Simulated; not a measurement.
HfCo under pressure: fit and missing row

HfCo, Pm-3m, a = 3.110 Å. The structure is a COD entry; whether it is the stable form wasn't checked. The program: PBEsol, PAW, 420 eV, Γ-centred 14×14×14 mesh on 2 atoms, Gaussian smearing 0.10 eV; no spin polarisation. Cell and atoms are relaxed at each pressure, and no other structure is tried, so the rows at high pressure may lie past a change of phase.

```
V (Å³/atom) P (GPa)
          ?    89.93
     12.413    50.02
     13.446    25.00
     14.171    12.00
     14.720     4.03
     14.957     1.00
     15.040     0.00
     15.126    -1.01
```

Problem. Take V0 = 15.040 Å³/atom, fit the third-order Birch–Murnaghan form to the other rows, and predict the missing volume.

Solution. With the Eulerian strain f = ½[(V0/V)^(2/3) − 1] and y = P/[3f(1 + 2f)^(5/2)], the form is the line y = B0 + 1.5 B0 (B0′ − 4) f. Rows (f, y): 0.06826, 177.4; 0.03877, 178.3; 0.02024, 179.0; 0.00722, 179.5; 0.00185, 178.5; -0.00190, 178.9. Means f = 0.02241, y = 178.60; Σ(Δf)² = 0.003619, ΣΔfΔy = -0.07970; the slope is their ratio. y = 179.1 − 22.02 f GPa, so B0 = 179.1 GPa and B0′ = 4 + 2 × (-22.02)/(3 × 179.1) = 3.92. P = 89.93 GPa is met at f = 0.10520 (y = 176.78), so V = V0 (1 + 2f)^(−3/2) = 11.294 Å³/atom. The run gave 11.296 Å³/atom, so the fit is 0.002 Å³/atom too low, within twice the rms miss on the fitted rows (0.001 Å³/atom). The form still works here, 78 % of the fitted range beyond its end.

Spin polarisation was left out, and a magnetic state may lie lower. Spin–orbit coupling is left out, which can shift energies with elements as heavy as these.

Run times: 8 of the runs behind this (inputs of 2 atoms) needed 6.6 to 15 s of wall time each (median 12 s), on 1 to 2 threads of Intel Xeon 6975P-C (Granite Rapids) or Intel Xeon Platinum 8488C (Sapphire Rapids). For example: PBEsol cell relaxation, 15 s on 2 threads. Launch command of the longest: `dft run input.yaml --threads 2 --pin off --max-ram 5120MiB --backend cpu --events-out ev --progress --plain --runs-dir out`. The hosts were shared with other jobs. The program was a development build.
